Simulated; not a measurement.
**BP: from supercell energies to defect levels (B interstitial)**

Method: DFT PBE, scalar-relativistic, plane waves, PAW. Settings: 420 eV cutoff, 2×2×2 k-mesh, shifted by half a step, Gaussian smearing of 0.01 eV, collinear spin in charge 0, +2 alone.

Host crystal, relaxed:

```
B P
1.0
     0.00000    2.27410    2.27410
     2.27410    0.00000    2.27410
     2.27410    2.27410    0.00000
B P
1 1
Direct
  0.00000 0.00000 0.00000
  0.25000 0.25000 0.25000
```

The B interstitial was set at (0.500, 0.500, 0.500) of the host cell, in a supercell of 32 sites (376 Å³), relaxed at fixed cell in each charge q. The host's Kohn–Sham gap is 1.25 eV and its static dielectric constant 9.3 (mean). For each charge: the supercell's free energy over the neutral one with q electrons exchanged at the valence band top, F(q) − F(0) + qE_v; the image-charge term; and the term that aligns the potential far from the defect with the host's.

```csv
q,F(q) − F(0) + qE_v (eV),image charge (eV),alignment (eV)
+3,-2.313,2.801,-0.065
+2,-2.190,1.245,0.213
+1,-1.791,0.311,0.237
0,0.000,0.000,0.000
```

Q: Add the terms and find the levels between neighbouring charges, ε(q/q′) = [A(q′) − A(q)]/(q − q′), with and without the two corrections.

A: A(q): 0.423 eV for +3, -0.733 eV for +2, -1.242 eV for +1, 0.000 eV for 0.
```
  level corrected (eV over E_v) uncorrected (eV)
(+3/+2)                    -1.16              0.12
(+2/+1)                    -0.51              0.40
 (+1/0)                     1.24              1.79
```

As a check, a point charge in a simple cubic cell of this volume has q²αe²/(2εL) = 0.306 q² eV (e² = 14.40 eV Å, α = 2.837, L = 7.22 Å); the shape of the real cell can change it somewhat. The term grows as q², so it pushes donor levels down and acceptor levels up. The program doubts the alignment for q = +3, +2, so levels beside it are uncertain by about that term.

Q: Which of these charges is lowest with the Fermi level at the valence band top, at mid-gap and at the conduction band bottom?

A: The line A(q) + qE_F that lies lowest gives the charge: +1 at E_F = 0.00 eV, +1 at E_F = 0.62 eV, 0 at E_F = 1.25 eV. (+3/+2) and (+2/+1) fall outside this Kohn–Sham gap, so the change of charge isn't reached within it; the real gap is usually wider and may hold a localised level, while a level that comes from a carrier in the host's bands only marks the band edge and moves with it. In charge +2, 0 the cell has partly filled levels, from a carrier spread over the host's bands, a defect level that the small cell broadens into a band, or a degenerate defect level that the symmetric start can't split, so the levels beside it are doubtful. In charge +3 the extra carrier may sit in the host's bands, sampled away from their edge; a term of -1.67 eV would put the level beside it at that edge (it also undoes corrections that don't apply to a spread carrier) and isn't included above. In charge +2 the extra carrier may sit in the host's bands, sampled away from their edge; a term of -0.51 eV would put the level beside it at that edge (it also undoes corrections that don't apply to a spread carrier) and isn't included above. Charges beyond those computed could lie lower near the band edges.

Q: The neutral defect forms at 7.30 eV with atoms taken from and returned to the elements. What are the formation energies at those three Fermi levels, and what share of sites would hold the defect at 1200 K with E_F at mid-gap, if the host still stood at that temperature?

A: E_f = E_f(0) + A(q) + qE_F = 6.06, 6.68, 7.30 eV. In the dilute limit the share is exp(−E_f/k_BT) = exp(−6.684/0.1034) = 8.4×10⁻²⁹, leaving out degeneracy and vibrational entropy. This is the B-rich limit; a poorer supply of B, or a competing compound of it, raises E_f. The small cell and the narrow Kohn–Sham gap leave errors of tenths of an eV or more, which change the share by orders of magnitude.

Time and hardware: 7 of the runs behind this (inputs of 4 to 33 atoms) took 0.82 to 49 s of wall time each (median 11 s), on 1 to 8 threads of Arm Neoverse V1 or Arm Neoverse V2 (where recorded). For example: PBE single point (32 atoms), 1.7 s on 4 threads; PBE relaxation (4 runs, 33 atoms), 11 to 49 s each on 4 threads. Launch command of the longest: `dft run input.yaml --threads 4 --pin off --max-ram 6144MiB --backend cpu --events-out ev --progress --plain --runs-dir out`. The times give a sense of scale, and aren't a controlled comparison. Some machines were shared, and the program was a development build.
